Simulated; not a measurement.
**A run on SiO2 that went wrong**

Intended: SiO2, PBE, plane waves and PAW. The input:

```yaml
crystal:
  lattice:
    - [-2.37405, 2.37405, 3.744]
    - [2.37405, -2.37405, 3.744]
    - [2.37405, 2.37405, -3.744]
  atoms:
    - { symbol: Si, position: [0.0, 0.0, 0.0] }
    - { symbol: Si, position: [0.75, 0.25, 0.5] }
    - { symbol: O, position: [0.99838, 0.625, 0.87338] }
    - { symbol: O, position: [0.375, 0.24838, 0.37338] }
    - { symbol: O, position: [0.75162, 0.125, 0.12662] }
    - { symbol: O, position: [0.875, 0.00162, 0.62662] }
basis:
  ecutwfc: 420
kpoints:
  mp_grid: { grid: [8, 8, 8] }
hamiltonian:
  xc: pbe
scf:
  occupations: { method: fermi_dirac, width: 3.02 }
output:
  forces: true
  stress: true
  eigenvalues: true
```

Command:

```bash
dft run input.yaml --threads 1 --pin off --max-ram 2560MiB --backend cpu --events-out ev --progress --plain --runs-dir out
```

Output, shortened (HF is the Harris–Foulkes energy, dr2 the density residual in eV):

```text
band count auto-derived: 83 (N_el = 32.0; filled up to band 16; 22 by the electrons, moments and atoms)
Pseudopotential: Si, paw, valence charge 4, recommended cutoff 420 eV (normal)
Pseudopotential: O, paw, valence charge 6, recommended cutoff 420 eV (normal)
Crystal: 6 atoms, lattice volume = 84.406 Å³
Basis set: ecut = 420 eV, 1637 PW (Γ), exchange–correlation on 72×72×72 points (8 copies of the dense FFT grid, shifted against one another)
Bands: 83, of which v1, the nominal top of the filled ones, is band 16 counted from 1 (15 counted from 0)
Symmetry: 8 space group operations
Space group: I-42d (ITA 122), of the structure as read, at distance tolerance 4.4e-5 Å
k-points: 59 of 512 (time reversal used)
Initial density: superposition of atomic densities, corrected by the library's trained network
SCF iter   1: HF=-3563.360823 eV  Δρ=5.20e-2  dr2=2.48e0
SCF iter   2: HF=-3562.891395 eV  Δρ=1.67e-2  dr2=1.23e-1
SCF iter   3: HF=-3562.887256 eV  Δρ=5.33e-3  dr2=2.06e-2
SCF iter   4: HF=-3562.884341 eV  Δρ=1.44e-3  dr2=1.95e-3
SCF iter   5: HF=-3562.884020 eV  Δρ=2.63e-4  dr2=7.43e-5
SCF iter   6: HF=-3562.883988 eV  Δρ=2.48e-5  dr2=4.31e-7
SCF iter   7: F=-3562.883988 eV  HF=-3562.883988 eV  Δρ=2.91e-6  dr2=3.50e-9
SCF 1 converged in 7 iterations: F = -3562.883988 eV  dr2 = 3.50e-9
SCF converged after 7 iterations
Free energy (F): -3562.883988 eV
E sigma→0 (E₀):  -3540.975949 eV
Entropy (-TS):   -43.816078 eV (-7302.680 meV/atom)
Fermi energy:    4.738991 eV
--- Forces (eV/Å), atoms counted from 1 ---
  atom   1  Si     0.00000000    -0.00000000     0.00000000
  atom   2  Si    -0.00000000     0.00000000     0.00000000
  atom   3  O     -0.00000000     2.52825491     0.00000000
  atom   4  O      2.52825491     0.00000000     0.00000000
  atom   5  O     -0.00000000    -2.52825491    -0.00000000
  atom   6  O     -2.52825491    -0.00000000    -0.00000000
--- Stress (GPa, compression-positive) ---
       41.983298      -0.000000       0.000000
       -0.000000      41.983298       0.000000
        0.000000       0.000000      43.103487
  P = ⅓ Tr σ = 42.3567 GPa (423.567 kbar)
```

Task: The run finished without an error. What is wrong all the same?

Result: The fault is a smearing wider than the gap allows. The width is not small against the gap, so it moves electrons across it. The cure is a narrow smearing or fixed occupations.

The change to the input:

```diff
 scf:
-  occupations: { method: fermi_dirac, width: 3.02 }
+  occupations: { method: gaussian, width: 0.02 }
```

The mended run converges, with a pressure of 3.52 GPa, a gap on the mesh of 6.04 eV. The faulty run's energy lay 1.19 eV per atom higher.

Time of the mended run: 15 s on 1 thread of Arm Neoverse V2, on a shared host, peak memory 0.35 GiB.

This form isn't the usual stable structure of the compound.